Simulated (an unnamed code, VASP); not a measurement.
GaP: VASP beside the unnamed code

```xyz
4
Lattice="3.8328 0.0000 0.0000 -1.9164 3.3193 0.0000 0.0000 0.0000 6.3183" Properties=species:S:1:pos:R:3 pbc="T T T"
Ga    1.9164    1.1064    3.1595
Ga    0.0000    2.2129    0.0004
P     1.9164    1.1064    5.5923
P     0.0000    2.2129    2.4332
```

Alike in both runs: task single point; functional PBEsol; k mesh 9 × 9 × 4; occupations gaussian, width 0.05 eV; no spin polarisation.

|  | VASP | unnamed code |
| --- | --- | --- |
| version | VASP 6.6.1 | unnamed code |
| potentials or method | VASP PAW PBE potentials, release 64 (Ga_d, P) | scalar-relativistic, plane waves, PAW |
| plane-wave cutoff (eV) | 520 | 420 |
| valence electrons in the cell | 36 | 36 |

```tsv
	VASP	unnamed code	unnamed code less VASP
gap on the k mesh at the Fermi level (eV)	1.10	1.10	-0.004
least direct gap on the mesh (eV)	1.10	1.10	-0.004
pressure (GPa)	0.2	0.3	+0.09
largest component of the traceless stress (GPa)	2.13	2.18	+0.043
rms of the force components (eV/Å)	0.352	0.355	+0.0032
```

Atom by atom the forces differ by 0.003 eV/Å (rms over components). With one functional, cell and mesh, what is left measures potentials, basis and numerics.

Caveats: the PAW data sets were made with another functional, which shifts forces and pressure a little (VASP); an odd mesh through Γ misses points on the zone boundary, where band edges often lie.

Time and hardware:

- unnamed code: 3.7 s of wall time on 1 thread of an Intel Xeon 6975P-C (Granite Rapids), started by `dft run input.yaml --threads 1 --pin off --max-ram 2048MiB --backend cpu --events-out ev --progress --plain --runs-dir out`.

Each run was timed once on a host shared with other jobs, which can slow it. A run may also have computed things that aren't shown. The unnamed code was a development build. These times show the scale of the cost.
